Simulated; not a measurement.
An input for the program (ScAs):

File input.yaml:

```yaml
crystal:
  lattice:
    - [0.0, 2.732, 2.732]
    - [2.732, 0.0, 2.732]
    - [2.732, 2.732, 0.0]
  atoms:
    - { symbol: As, position: [0.5, 0.5, 0.5], spin: 0.501, spin_axis: [0.289, 0.289, 0.289] }
    - { symbol: Sc, position: [0.0, 0.0, 0.0] }
hamiltonian:
  xc: pbe
  pseudopotentials: { kind: paw_fr }
  dispersion: d4
  hubbard:
    sites: [{ species: Sc, l: d, u_eff: 6.2 }]
    projectors: all-electron-ortho-atomic
    double_counting: fll
magnetization:
  noncollinear: true
  spin_orbit: true
kpoints:
  mp_grid: { grid: [8, 8, 8] }
scf:
  occupations: { method: fermi_dirac, width: 0.1 }
  eigensolver: { kind: davidson }
output:
  forces: true
  stress: true
  eigenvalues: true
  xc_energy_on_converged_density: [lda, pbesol, rpbe, revpbe, blyp]
basis:
  precision: f64
```

Potentials or basis: built-in PAW.

Launch:

```bash
$ dft run input.yaml --threads 1 --pin off --max-ram 2560MiB --backend cpu --events-out ev --progress --plain --runs-dir out
```

Q: How does this run end?

A: The run stopped without a result. It printed:

Output:

```text
Error: output.xc_energy_on_converged_density: [.., <functional not served on this run's spinors>] (entry [2] can be evaluated along one axis of the moments, where this run's own functional is along none, and such an entry is not served; entry [4] can be evaluated along one axis of the moments, where this run's own functional is along none, and such an entry is not served; the list counted from 0) — on two spinor components a listed functional is evaluated as a run of it would be, by hamiltonian.noncollinear_xc, the moments and spin–orbit coupling, on the densities that this run makes; leave the entries named here out of the list, or change what keeps each out
```

Cost: the run behind this (2 atoms in its input) lasted 0.02 s of wall time on one thread of Arm Neoverse V2. The host was shared with other jobs. The program was a development build.
